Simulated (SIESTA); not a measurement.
## TlBiSe2 under changes of volume

One of the cells (30.115 Å³/atom); the others are scaled copies at fixed shape and fractional positions:

```
CELL_PARAMETERS angstrom
2.14116 1.23620 7.58498
-2.14116 1.23620 7.58498
0.00000 -2.47240 7.58498
ATOMIC_POSITIONS crystal
Bi 0.00000 0.00000 0.00000
Tl 0.50000 0.50000 0.50000
Se 0.26120 0.26120 0.26120
Se 0.73880 0.73880 0.73880
```

The cell comes from a database or a generator and needn't be the stable form of this composition.

- Program: SIESTA 5.4.2
- Functional: PBE
- Potentials or basis: PseudoDojo 0.4 standard (PBE files)
- Basis: SZ (energy shift 0.002 Ry; radii capped at 9.5 bohr)
- Grid cutoff: 500 Ry
- Energy shift: 0.002 Ry
- k mesh: 7 × 7 × 7
- Occupations: fermi-dirac, width 0.05 eV
- Spin: no spin polarisation

```tsv
volume (Å³/atom)	energy over the lowest point (meV/atom)	pressure (GPa)	gap on the mesh (eV)	largest force (eV/Å)
28.308	132.41	10.5	0.07	1.126
28.911	97.09	8.7	0.11	0.979
29.513	67.31	7.1	0.15	0.842
30.115	43.24	5.7	0.18	0.716
30.717	?	?	?	?
31.320	10.08	3.2	0.24	0.489
31.922	0.00	2.2	0.27	0.389
```

**Question.** What does the run at 30.717 Å³/atom give?

**Answer.** Energy over the lowest point 24.33 meV/atom; pressure 4.4 GPa; gap on the mesh 0.21 eV; largest force 0.599 eV/Å.

Worked out: A Birch-Murnaghan fit of order 3 (a polynomial in V^(-2/3)) to the other rows has no minimum within the range. It gives 24.30 meV/atom at 30.717 Å³/atom, against the run's 24.33, and -dE/dV = 4.4 GPa, against 4.4.

Energies are extrapolated to zero smearing.

Caveats: the basis has no polarisation orbitals; spin-orbit coupling is left out, which as a rule narrows the gap of such compounds by several tenths of an eV; an odd mesh through Γ misses points on the zone boundary, where band edges often lie; the basis of atomic orbitals isn't converged, which shifts pressures, moduli and gaps; forces of over 1 eV/Å show positions far from the minimum, so gaps and moduli don't describe the material at rest (some runs).

Timing: 7 timed runs behind this (PBE single point; inputs of 4 atoms) took 55 to 69 s of wall time each (median 66 s), on one thread of Arm Neoverse V1. Launch command of the longest: `siesta < TlBiSe2.fdf > TlBiSe2.out 2>&1`. The hosts were shared with other jobs, which can slow a run.
